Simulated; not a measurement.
The system is SrMg2.

```
Sr Mg
1.0
     3.71634    0.00000    0.00000
    -1.85817    3.21844    0.00000
     0.00000    0.00000   16.86461
Sr Mg
2 4
Direct
  0.66667 0.33333 0.75000
  0.33333 0.66667 0.25000
  0.33333 0.66667 0.57364
  0.33333 0.66667 0.92636
  0.66667 0.33333 0.07364
  0.66667 0.33333 0.42636
```

The cell comes from a database or a generator and needn't be the stable form of this composition.

| Property | Result |
| --- | --- |
| Program | unnamed code |
| Task | single point |
| Functional | PBE |
| Potentials or basis | built-in PAW |
| Cutoff | 420 eV (not typed: the program's choice for these potentials) |
| k mesh | 8 × 8 × 2 |
| Occupations | fermi-dirac, width 0.05 eV |
| Spin | no spin polarisation |

On this cell: pressure -0.2 GPa; largest force 0.053 eV/Å; band gap on the k mesh none (metal or under the smearing width).

The same run follows on a disturbed copy (atoms moved at random, drawn with an rms of 0.05 Å):

```
Sr Mg
1.0
     3.71634    0.00000    0.00000
    -1.85817    3.21844    0.00000
     0.00000    0.00000   16.86461
Sr Mg
2 4
Cartesian
  1.8749 1.0515 12.7134
  -0.0054 2.1895 4.2037
  -0.0003 2.1483 9.6504
  0.0182 2.1094 15.5809
  1.8253 1.0785 1.2740
  1.9018 1.0766 7.1532
```

What does the disturbed cell give?

The energy (extrapolated to zero smearing) moves by +3.3 meV/atom; pressure -0.2 GPa; largest force 0.236 eV/Å; band gap on the k mesh none (metal or under the smearing width).

Forces in eV/Å, atoms in the order of the input:
```
Sr  -0.003 -0.002 -0.190
Sr   0.005 -0.023  0.010
Mg   0.018 -0.005  0.003
Mg  -0.015  0.017  0.235
Mg   0.023  0.002 -0.166
Mg  -0.028  0.012  0.109
```

Stress tensor (GPa, compression positive):
```
-0.12  0.01 -0.01
 0.01 -0.08  0.01
-0.01  0.01 -0.36
```

Of two timed runs behind this (PBE single point; inputs of 6 atoms), the shorter needed 3.2 s of wall time and the longer 15 s, on 2 threads of Arm Neoverse V2. Launch command: `dft run input.yaml --threads 2 --pin off --max-ram 5120MiB --backend cpu --events-out ev --progress --plain --runs-dir out`. The hosts were shared, so the times are rough. The program was a development build.
